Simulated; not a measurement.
Cr:

```
Cr
1.0
    -1.48445    1.48445    1.48445
     1.48445   -1.48445    1.48445
     1.48445    1.48445   -1.48445
Cr
1
Direct
  0.00000 0.00000 0.00000
```

Base run:

- Program: an electronic-structure code
- Functional: PBE
- Potentials or basis: built-in PAW
- Cutoff: 420 eV (not typed: the program's choice for these potentials)
- k mesh: 10 × 10 × 10
- Occupations: fermi-dirac, width 0.05 eV
- Spin: collinear spin, ferromagnetic start
- Starting moments: [3.0] μB
- Fixed moment: 3 μB

Its results: pressure 24.4 GPa; site moments Cr +2.66 μB.

Question: After a change of settings the same cell gave: pressure 72.8 GPa; site moments Cr +3.82 μB. Which change was it?
A. fixed moment from 3 μB to 3.8 μB; moments at the start from [3.0] to [3.8]
B. fixed moment from 3 μB to 6 μB; moments at the start from [3.0] to [6.0]
C. fixed moment from 3 μB to 4.5 μB; moments at the start from [3.0] to [4.5]
D. fixed moment from 3 μB to 0.8 μB; moments at the start from [3.0] to [0.8]

Answer: C.

Caveats: the total moment is fixed, so each spin has its own Fermi level; the thresholds are loose for stress; the pressure on the cell as given is tens of GPa (some runs).

Cost: 7 timed runs behind this (PBE single point) took 0.76 to 1.1 s of wall time each (median 0.84 s), on 2 threads of Arm Neoverse V1. Launch command: `dft run input.yaml --threads 2 --pin off --max-ram 5632MiB --backend cpu --events-out ev --progress --plain --runs-dir out`. The hosts were shared with other jobs. The program was a development build.
